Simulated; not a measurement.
# Ge under changes of volume

One of the cells (18.524 Å³/atom); the others are scaled copies at fixed shape and fractional positions:

```
CELL_PARAMETERS angstrom
-2.57449 2.57449 1.39741
2.57449 -2.57449 1.39741
2.57449 2.57449 -1.39741
ATOMIC_POSITIONS crystal
Ge 0.50000 0.50000 0.00000
Ge 0.25000 0.75000 0.50000
```

This isn't the form of Ge at room conditions, which is diamond.

| Quantity | Value |
| --- | --- |
| Program | unnamed code |
| Functional | r2SCAN |
| Potentials or basis | all-electron LAPW, scalar-relativistic |
| Cutoff | 254 eV (chosen from the basis error) |
| Basis error allowed | 0.001 eV/atom |
| k mesh | 11 × 11 × 11 |
| Occupations | fermi-dirac, width 0.05 eV |
| Spin | no spin polarisation |

```tsv
volume (Å³/atom)	energy over the lowest point (meV/atom)	pressure (GPa)
17.413	22.25	6.2
17.783	10.42	4.1
18.154	?	?
18.524	0.00	0.6
18.895	0.47	-0.9
19.265	4.18	-2.3
19.636	10.83	-3.5
```

**Question.** What does the run at 18.154 Å³/atom give?

**Answer.** Energy over the lowest point 3.17 meV/atom; pressure 2.3 GPa.

Worked out: A Birch-Murnaghan fit of order 3 (a polynomial in V^(-2/3)) to the other rows has its minimum at 18.66 Å³/atom with B0 = V·E''(V) = 76 GPa and B' = 4.7 at fixed shape and positions, which overstates the stiffness. It gives 3.16 meV/atom at 18.154 Å³/atom, against the run's 3.17, and -dE/dV = 2.2 GPa, against 2.3.

Energies are extrapolated to zero smearing.

Time and hardware: 7 timed runs behind this (r2SCAN single point; inputs of 2 atoms) took 52 to 54 s of wall time each (median 53 s), on one thread of Intel Xeon at 2.5 GHz (Skylake/Cascade Lake). Launch command: `dft run input.yaml --threads 1 --pin off --max-ram 3072MiB --backend cpu --events-out ev --progress --plain --runs-dir out`. The hosts were shared, so the times are rough. The program was a development build.
